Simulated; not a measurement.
MgO: the effect of functional

MgO:

```
Mg O
1.0
     3.30779    0.00000    0.00000
    -1.65389    2.86463    0.00000
     0.00000    0.00000    4.98288
Mg O
2 2
Cartesian
  1.6539 0.9549 2.5022
  0.0000 1.9098 0.0108
  1.6539 0.9549 4.4968
  0.0000 1.9098 2.0053
```

Measurements of this composition are mostly on another form, of space group No. 225.

Alike in all runs:

```yaml
Program: an electronic-structure code
Task: band structure
Potentials_or_basis: all-electron LAPW, scalar-relativistic
Basis_error_allowed: 0.002 eV/atom
k_mesh: 9 × 9 × 6
Occupations: fermi-dirac, width 0.05 eV
Spin: no spin polarisation
```

```csv
functional,cutoff,gap on the mesh (eV),pressure (GPa),largest force (eV/Å)
LDA,332 eV (chosen from the basis error),3.36,-4.1,0.04
PBEsol,332 eV (chosen from the basis error),?,?,?
r2SCAN,333 eV (chosen from the basis error),4.15,-0.6,0.03
```

What does the run with functional PBEsol give?

gap on the mesh 3.35 eV; pressure 0.3 GPa; largest force 0.01 eV/Å.

Wall time of the runs with 4 atoms in the input: LDA band structure, 20 s; PBEsol band structure, 21 s; r2SCAN band structure, 22 s. They ran on 2 threads of Arm Neoverse V1. This isn't a like-for-like benchmark. The hosts were shared with other jobs. The program was a development build.
